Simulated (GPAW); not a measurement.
The system is CuAu3.

```xyz
4
Lattice="3.9800 0.0000 0.0000 0.0000 3.9800 0.0000 0.0000 0.0000 3.9800" Properties=species:S:1:pos:R:3 pbc="T T T"
Au    1.9900    1.9900    0.0000
Au    1.9900    0.0000    1.9900
Au    0.0000    1.9900    1.9900
Cu    0.0000    0.0000    0.0000
```

* Program: GPAW 26.7.0
* Task: single point
* Functional: PBE
* Potentials or basis: GPAW PAW data sets (gpaw-data 1.2.1)
* Cutoff: 600 eV
* Basis: pw
* k mesh: 7 × 7 × 7
* Occupations: fermi-dirac, width 0.05 eV
* Spin: no spin polarisation

On this cell: pressure 10.1 GPa; largest force zero by symmetry; band gap on the k mesh none (metal or under the smearing width).

The same run follows on a disturbed copy (atoms moved at random, drawn with an rms of 0.05 Å):

```
Au Cu
1.0
     3.98000    0.00000    0.00000
     0.00000    3.98000    0.00000
     0.00000    0.00000    3.98000
Au Cu
3 1
Direct
  0.52201 0.49983 0.99671
  0.49135 0.99340 0.49211
  0.00488 0.49655 0.48390
  0.00104 0.00460 0.00834
```

**Question.** What changes?

**Answer.** The energy (extrapolated to zero smearing) moves by +13.6 meV/atom; pressure 10.8 GPa; largest force 0.737 eV/Å; band gap on the k mesh none (metal or under the smearing width).

Forces in eV/Å, atoms in the order of the input:
```
Au  -0.506 -0.107 -0.525
Au   0.291  0.228  0.330
Au   0.120 -0.025  0.555
Cu   0.094 -0.097 -0.360
```

Stress tensor (GPa, compression positive):
```
10.81 -0.12  0.51
-0.12 10.81  0.14
 0.51  0.14 10.80
```

Caveats: with these Cu and Au data sets, volumes or pressures lay over 1.5 % or 2 GPa off other programs in two to four cells of ten.

Run times: of two timed runs behind this (PBE single point; inputs of 4 atoms), the shorter took 58 s of wall time and the longer 6.8 min, on one thread of Intel Xeon at 2.7 GHz. The hosts were shared with other jobs.
